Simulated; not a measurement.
**AgPd: tuning threads**

The system is AgPd.

```
Ag Pd
1.0
     2.81408    0.00000    0.00000
    -1.40704    2.43707    0.00000
     0.00000    0.00000    4.67899
Ag Pd
1 1
Direct
  0.00000 0.00000 0.50000
  0.66667 0.33333 0.00000
```

The cell comes from a database or a generator and needn't be the stable form of this composition.

- Program: an electronic-structure code
- Task: tuning run
- Functional: PBE
- Potentials or basis: all-electron PAW datasets made for the crystal
- Cutoff: 260 eV (chosen from the basis error)
- k mesh: 11 × 11 × 6
- Occupations: fermi-dirac, width 0.05 eV
- Spin: no spin polarisation

These are the settings of the first run; the series varies threads, with any setting tied to it.

Hardware: Arm Neoverse N1.

```tsv
threads	energy less the last converged row (meV/atom)	SCF cycles	wall time (s)	peak memory (GiB)
56	0.00	9	2.9	1.1
32	0.00	9	2.8	0.87
16	0.00	9	3.3	0.73
8	0.00	9	4.7	0.68
4	0.00	9	8.1	0.66
2	0.00	9	15	0.67
1	0.00	9	30	0.65
```

Fastest here: 32 (2.8 s), level within noise with 56, 16; slowest of those that converged: 1 (30 s). These are single runs, one after another on one machine, so differences under about a fifth mean little.
